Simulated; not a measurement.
Density of states of CaMg (C2/m, a = 11.571 Å, b = 5.504 Å, c = 6.839 Å, α = 90.00°, β = 119.17°, γ = 90.00°), in states per eV and primitive cell, averaged over bins of 0.5 eV. Theory: DFT r2SCAN, scalar-relativistic, plane waves, PAW.

Plane waves to 500 eV, a k mesh through Γ of 8×8×6 on the computed 6-atom cell and Gaussian smearing (0.10 eV); no spin polarisation.

The cell is relaxed at this level. The states (both spins) are summed by tetrahedra on a 12×12×9 mesh at the self-consistent density. Energies are bin centres; the table starts no lower than −8 eV and ends at 6 eV, or lower where the solved bands end.

It is a metal at this level.

```csv
E − E_F (eV),total,Ca 4s,Mg 3s
-5.40,0.48,0.21,0.27
-4.90,1.13,0.40,0.71
-4.40,1.42,0.40,0.99
-3.90,1.25,0.31,0.89
-3.40,1.78,0.64,1.05
-2.90,1.81,0.67,1.01
-2.40,2.23,0.94,1.04
-1.90,2.56,1.08,1.03
-1.40,2.76,1.09,0.91
-0.90,3.46,1.18,0.65
-0.40,3.96,0.76,0.39
0.10,4.50,0.68,0.32
0.60,5.22,0.38,0.20
1.10,5.83,0.18,0.16
1.60,5.15,0.17,0.18
2.10,5.42,0.18,0.16
2.60,6.53,0.22,0.14
3.10,8.16,0.13,0.14
3.60,8.38,0.13,0.13
```

The columns after the total are the Löwdin projections on the occupied valence shells of the potentials. The rest of the total lies in shells that are empty in the free atom, which aren't projected, and between the atoms.

Whether CaMg exists in this form wasn't checked.

Cost: 1 run of about 6.4 core-minutes, on Intel Xeon 6975P-C (Granite Rapids) (shared hosts).